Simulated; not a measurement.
# Rb3YP2O8 — 85Rb NMR of the central transition

Cell: a computed structure from the Materials Project (it need not be an observed phase), taken as it stands.

Space group P-3m1 (No. 164); a = 5.6978, c = 8.0443 Å, γ = 120.00°.

```csv
site,Wyckoff,site symmetry,x,y,z
Rb1,2d,3m.,0.3333,0.6667,0.7484
Rb3,1a,-3m.,0.0000,0.0000,0.0000
Y,1b,-3m.,0.0000,0.0000,0.5000
P,2d,3m.,0.3333,0.6667,0.2727
O7,2d,3m.,0.3333,0.6667,0.0850
O9,6i,.m.,0.1860,0.8140,0.3397
```

One atom of each set is listed.

Level of theory: DFT, r2SCAN, plane waves and PAW, scalar-relativistic, 500 eV cutoff, Γ-centred 4×4×3 k-points, Fermi–Dirac smearing 0.02 eV.

85Rb has I = 5/2 and Q = 276.0 mb (Pyykkö 2018); at 16.4 T its Larmor frequency is ν₀ = 67.7 MHz. Only the quadrupole interaction is simulated: positions count from each site's isotropic chemical shift, and J coupling is left out, as are shift anisotropy and dipolar coupling, which fast spinning averages.

(1) Simulate the second-order pattern (fast magic-angle spinning, Gaussian broadening 0.01 kHz) of site Rb1 (7 O at 2.71–2.94 Å).

Answers

(1) The calculation gives C_Q = 1.68 MHz and η = 0.00, so ν_Q = 0.252 MHz and the centre of gravity lies at -3.69 ppm (-0.250 kHz).

offset (kHz), height and a bar:
```
  -0.6512          0 
  -0.6359          0 
  -0.6206          3 #
  -0.6053          4 #
  -0.5900          4 #
  -0.5748          4 #
  -0.5595          4 #
  -0.5442          5 #
  -0.5289          5 #
  -0.5136          5 #
  -0.4983          5 #
  -0.4830          5 ##
  -0.4677          5 ##
  -0.4524          5 ##
  -0.4371          5 ##
  -0.4218          6 ##
  -0.4065          6 ##
  -0.3912         71 #####################
  -0.3759         67 ####################
  -0.3606         46 ##############
  -0.3453         40 ############
  -0.3300         35 ###########
  -0.3147         34 ##########
  -0.2994         32 ##########
  -0.2841         32 #########
  -0.2688         31 #########
  -0.2535         31 #########
  -0.2382         31 #########
  -0.2229         32 ##########
  -0.2076         33 ##########
  -0.1923         34 ##########
  -0.1770         35 ###########
  -0.1617         38 ###########
  -0.1464         42 #############
  -0.1311         48 ##############
  -0.1159         59 ##################
  -0.1006        100 ##############################
  -0.0853         66 ####################
  -0.0700          0 
  -0.0547          0
```

An axis of threefold or higher order runs through Rb1, so V_zz lies along it and η is zero.

Without spin–orbit coupling (the program notes it for Rb) the gradients can shift by some per cent, and by up to a factor of two, as the program warns.

The run took 50 s of wall time (50 s of CPU time) and 1.1 GiB at its peak, on 1 thread of Arm Neoverse N1 (aarch64; 8 cores open to the job, memory cap 2.5 GiB, no GPU), a shared host with a load of 0.3 a core.
